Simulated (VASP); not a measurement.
# SnO₂: a run that fails (self-consistent run)

SnO₂, Cm (no. 8), 6 atoms in the cell. PBE; PAW potentials Sn_d, O (PBE set).

INCAR:
```
  ADDGRID = F
  ALGO = Normal
  EDIFF = 1E-6
  EFERMI = MIDGAP
  ENCUT = 520
  GGA = PE
  GGA_COMPAT = F
  ISIF = 2
  ISMEAR = 0
  KPAR = 3
  LASPH = T
  LCHARG = F
  LREAL = F
  LWAVE = F
  NBANDS = 40
  NELM = 58
  PREC = Accurate
  SIGMA = 0.03
```

KPOINTS:
```
Automatic mesh
0
Gamma
  5 5 7
  0 0 0
```

POSCAR:
```
SnO2
1.0
    4.7380000000      0.0000000000      0.0000000000
    0.0000000000      4.7380000000      0.0000000000
    0.0000000000      0.0000000000      3.2183650000
Sn O
2 4
Direct
    0.5000000000      0.5000000000      0.5000000000
    0.0000000000      0.0000000000      0.0000000000
    0.8071000000      0.1929000000      0.5000000000
    0.6929000000      0.6929000000      0.0000000000
    0.1929000000      0.8071000000      0.5000000000
    0.3071000000      0.3071000000      0.0251059200
```

Commands:
```
cat potpaw_PBE.64/Sn_d/POTCAR potpaw_PBE.64/O/POTCAR > POTCAR
mpirun -np 4 vasp_std > vasp.out
```

VASP's last message:
```
M_divide: can not subdivide 4 nodes by 3
```

## What went wrong?

Cause: k-point groups that do not divide the ranks. KPAR splits the MPI ranks into groups of one size, so it has to divide their number.

Changes that mend it:
```
- KPAR = 3
+ KPAR = 4
```

The faulty run was also given a lower NELM, to keep it short.
